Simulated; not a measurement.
# Varying the input for Na

The reference input for the program (plane-wave DFT with PAW):

```yaml
crystal:
  lattice:
    - [-2.1040267987, 2.1040267987, 2.1040267987]
    - [2.1040267987, -2.1040267987, 2.1040267987]
    - [2.1040267987, 2.1040267987, -2.1040267987]
  atoms:
    - { symbol: Na, position: [0.0, 0.0, 0.0] }
basis:
  ecutwfc: 420
kpoints:
  mp_grid: { grid: [8, 8, 8] }
hamiltonian:
  xc: pbe
scf:
  occupations: { method: gaussian, width: 0.1 }
output:
  forces: true
  stress: true
  eigenvalues: true
```

Command:

```bash
dft run input.yaml --threads 1 --pin off --max-ram 1331MiB --backend cpu --events-out ev --progress --plain --runs-dir out
```

The run converges in 6 SCF iterations on 29 irreducible k-points: pressure -0.04 GPa, no gap.

Settings here are deliberately varied, not converged. Each trial's input is given as a difference from the reference's; energies are extrapolated to zero smearing where there is one, and pressure is positive in compression. Charged cells sit in a uniform background, and their pressures hang on that convention.

Question: Trial 1:

```diff
 basis:
+  ecutrho_ratio: 12
 hamiltonian:
-  xc: pbe
+  xc: pw92
 scf:
+  n_extra_bands: 2
+  mixing: { ndim: 6, preconditioner: kerker, q_tf: 1.0 }
+  initial_density: { chi_scale: 0, normalization: atom }
+  max_iter: 67
```

What happens?

Answer: The run converges in 6 SCF iterations on 29 irreducible k-points: pressure -0.81 GPa, no gap.

Question: Trial 2:

```diff
 kpoints:
-  mp_grid: { grid: [8, 8, 8] }
+  mp_grid: { kspacing: 0.62 }
 output:
+  optics: { e_range: [0, 10], sigma: 0.2 }
+magnetization:
+  spin_polarized: true
+  initial_magnetization: 4.0
```

What happens?

Answer: The run converges in 12 SCF iterations on 8 irreducible k-points: energy 67.4 meV per atom above the reference, pressure 0.13 GPa, no gap, cell moment 0.34 μB. It warns that the count of filled bands differs between k-points; that optics were asked on partly filled bands; that the starting moments were lost.

Question: Trial 3:

```diff
 hamiltonian:
+  dispersion: d4
 scf:
+  eigensolver: { mixed_precision: false }
+  max_iter: 53
```

How does this run end?

Answer: The run converges in 6 SCF iterations on 29 irreducible k-points: pressure -0.09 GPa, no gap.

Question: Trial 4:

```diff
 hamiltonian:
-  xc: pbe
+  xc: lda
 scf:
-  occupations: { method: gaussian, width: 0.1 }
+  occupations: { method: tetrahedron }
```

What happens?

Answer: The run converges in 6 SCF iterations on 29 irreducible k-points: pressure -0.82 GPa, no gap. It warns that the printed bands weren't solved further after the SCF; that forces and stress under tetrahedra may miss the energy's slope.

Question: Trial 5:

```diff
 kpoints:
-  mp_grid: { grid: [8, 8, 8] }
+  mp_grid: { grid: [4, 6, 4] }
+  band_path: { path: [VBM, CBM], npoints: 5 }
```

How does this run end?

Answer: The run converges in 6 SCF iterations on 34 irreducible k-points: energy 43.0 meV per atom above the reference, pressure 0.08 GPa, no gap. It warns that the mesh lowers the symmetry.

Question: Trial 6:

```diff
 kpoints:
-  mp_grid: { grid: [8, 8, 8] }
+  mp_grid: { kspacing: 0.87 }
 hamiltonian:
-  xc: pbe
+  xc: pw92
 scf:
+  n_extra_bands: 12
```

What happens?

Answer: The run converges in 6 SCF iterations on 4 irreducible k-points: pressure -1.19 GPa, no gap.

Question: Trial 7:

```diff
+total_charge: -40
 hamiltonian:
+  pseudopotentials: { kind: uspp }
 scf:
+  max_iter: 65
 output:
+  dos: { projected: true }
```

What happens?

Answer: The program refuses the input:

```text
Error: YAML parse error: error: line 15 column 29: unknown variant `uspp`, expected one of nc, nc_fr, paw, paw_fr, all_electron
```

Next try, with these keys changed back:

```diff
 hamiltonian:
-  pseudopotentials: { kind: uspp }
```

The SCF settles after 13 iterations, but the program refuses the result:

```text
Error: refused after 13 iterations: one_centre_occupation = 3.15e0 (threshold 2.00e0); read on the Na atom at site 0 (counted from 0), in its partial waves of l = 1. The loop had accepted its state. The figure is how many electrons the atom's PAW partial-wave expansion lays in one spin orbital inside its sphere …
```

Next try, with these keys changed back:

```diff
-total_charge: -40
```

The run converges in 6 SCF iterations on 29 irreducible k-points: the reference's energy to 0.01 meV per atom, pressure -0.04 GPa, no gap.

Question: Trial 8:

```diff
 scf:
-  occupations: { method: gaussian, width: 0.1 }
+  occupations: { method: tetrahedron_uncorrected }
```

What does the program give?

Answer: The run converges in 6 SCF iterations on 29 irreducible k-points: energy 74.0 meV per atom above the reference, pressure 0.13 GPa, no gap. It warns that the printed bands weren't solved further after the SCF.

Run times: 10 of the runs behind this (1 unconverged or failed) lasted 0.68 to 9.3 s of wall time each (median 1.4 s), on one thread (processor not recorded). Of these: LDA single point (3 runs), 0.68 to 1.3 s each; PBE+D4 single point, 1.3 s; PBE single point (5 runs), 1.3 to 9.3 s each. Each time covers all that its run computed. The program was a development build.
